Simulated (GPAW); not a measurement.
Bi:

```
CELL_PARAMETERS angstrom
-1.98143 1.98143 1.98143
1.98143 -1.98143 1.98143
1.98143 1.98143 -1.98143
ATOMIC_POSITIONS crystal
Bi 0.00000 0.00000 0.00000
```

This isn't the form of Bi at room conditions, which is rhombohedral.

```yaml
Program: GPAW 26.7.0
Task: relaxation of cell and atoms
Functional: PBEsol
Dispersion: D3(BJ)+ATM
Potentials_or_basis: PAW data sets generated in the run's folder for this functional
Cutoff: 600 eV
Basis: pw
k_mesh: 9 × 9 × 9
Occupations: fermi-dirac, width 0.05 eV
Spin: no spin polarisation
```

At the start: pressure -4.6 GPa; volume 31.12 Å³/atom.

Task: Where does the relaxation end?

Result: Over 4 steps the energy falls by 37.7 meV/atom and the volume is 28.60 Å³/atom (-8.1 %); space group Im-3m (No. 229, to 0.05 Å).

The path:
| step | energy change (eV) | largest force (eV/Å) | pressure (GPa) | volume (Å³) |
| --- | --- | --- | --- | --- |
| 1 | 0.0000 | 0.0000 | -4.63 | 31.12 |
| 2 | -0.0266 | 0.0000 | -2.69 | 29.94 |
| 3 | -0.0377 | 0.0000 | 0.19 | 28.52 |
| 4 | -0.0377 | 0.0000 | -0.01 | 28.60 |

Final structure:
```
Bi
1.0
    -1.92657    1.92657    1.92657
     1.92657   -1.92657    1.92657
     1.92657    1.92657   -1.92657
Bi
1
Direct
  0.00000 0.00000 0.00000
```

Caveat: the real-space grid changes only in steps as the cell moves; pairwise dispersion overbinds metals, which lowers pressure and volume.

Time and hardware: the GPAW run behind this took 34 s of wall time on one thread of Intel Xeon Platinum 8488C (Sapphire Rapids). The host was shared with other jobs.
